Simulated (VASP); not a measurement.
## Ga2AsP: relaxation of cell and atoms with LDA

The system is Ga2AsP.

```
As Ga P
1.0
     1.96511    1.13456    6.41726
    -1.96511    1.13456    6.41726
     0.00000   -2.26911    6.41726
As Ga P
1 2 1
Direct
  0.87507 0.87507 0.87507
  0.49751 0.49751 0.49751
  0.00244 0.00244 0.00244
  0.37498 0.37498 0.37498
```

The cell comes from a database or a generator and needn't be the stable form of this composition.

```
Program                : VASP 6.6.1
Task                   : relaxation of cell and atoms
Functional             : LDA
Potentials or basis    : VASP PAW LDA potentials, release 64 (As, Ga_d, P)
Cutoff                 : 600 eV
k mesh                 : 8 × 8 × 8
Occupations            : gaussian, width 0.02 eV
Spin                   : no spin polarisation
Ladder                 : gaps
Further INCAR settings : ALGO = Normal; EDIFF = 1e-06; IBRION = 2; EDIFFG = -0.01; NSW = 40; ISIF = 3
```

```yaml
Relaxed_volume: 20.82 Å³/atom
Relaxed_cell: a = 6.739 Å, b = 6.739 Å, c = 6.739 Å, α = 33.55°, β = 33.55°, γ = 33.55°
Space_group_after_relaxing_to_0.05_Å: R3m (No. 160)
Energy_gained_by_relaxing: 4.9 meV/atom
Ionic_steps: 12
Pressure_after_relaxing: 0.0 GPa
Largest_force_after_relaxing: 0.005 eV/Å
Band_gap_on_the_k_mesh: 1.03 eV, direct
```

Forces in eV/Å, atoms in the order of the input:
```
As   0.000  0.000  0.005
Ga   0.000  0.000 -0.003
Ga   0.000  0.000  0.002
P    0.000  0.000 -0.004
```

The path:
| step | energy change (eV) | largest force (eV/Å) | pressure (GPa) | volume (Å³) |
| --- | --- | --- | --- | --- |
| 1 | 0.0000 | 0.0086 | -2.37 | 85.84 |
| 2 | -0.0143 | 0.0421 | 1.51 | 81.96 |
| 3 | -0.0196 | 0.0299 | -0.12 | 83.26 |
| 4 | -0.0195 | 0.0307 | 0.15 | 83.16 |
| 5 | -0.0196 | 0.0101 | -0.19 | 83.39 |
| 6 | -0.0196 | 0.0199 | 0.07 | 83.28 |
| 7 | -0.0196 | 0.0157 | -0.12 | 83.32 |
| 8 | -0.0196 | 0.0174 | -0.06 | 83.31 |
| 9 | -0.0196 | 0.0182 | -0.06 | 83.30 |
| 10 | -0.0196 | 0.0188 | -0.05 | 83.29 |
| 11 | -0.0196 | 0.0194 | -0.05 | 83.29 |
| 12 | -0.0196 | 0.0046 | 0.01 | 83.27 |

Final structure:
```
As Ga P
1.0
     1.94499    1.12294    6.35419
    -1.94499    1.12294    6.35419
     0.00000   -2.24588    6.35419
As Ga P
1 2 1
Cartesian
  0.0000 0.0000 16.6832
  0.0000 0.0000 9.4824
  0.0000 0.0000 0.0476
  0.0000 0.0000 7.1463
```

Levels at points of the mesh, in eV from the valence-band top:
| k point | band 15 | band 16 | band 17 | band 18 | band 19 | band 20 | band 21 | band 22 |
| --- | --- | --- | --- | --- | --- | --- | --- | --- |
| (0.00, 0.00, 0.00) | -1.35 | -0.11 | 0.00 | 0.00 | 1.03 | 1.23 | 3.59 | 3.59 |
| (0.50, 0.00, 0.00) | -3.55 | -3.42 | -2.45 | -1.98 | 1.88 | 2.37 | 4.67 | 4.73 |
| (0.50, 0.50, 0.00) | -2.92 | -2.90 | -1.27 | -1.23 | 1.12 | 1.26 | 1.55 | 4.51 |
| (0.50, 0.50, 0.50) | -1.10 | -1.10 | -0.48 | -0.48 | 1.42 | 1.91 | 4.27 | 4.27 |

It took 9.8 min on 2 MPI ranks on AMD EPYC 9R14 (Zen 4), on a shared host, peak memory 0.41 GiB a rank.

A k mesh can miss the band edges. As with any semilocal functional, this LDA gap is likely too small.
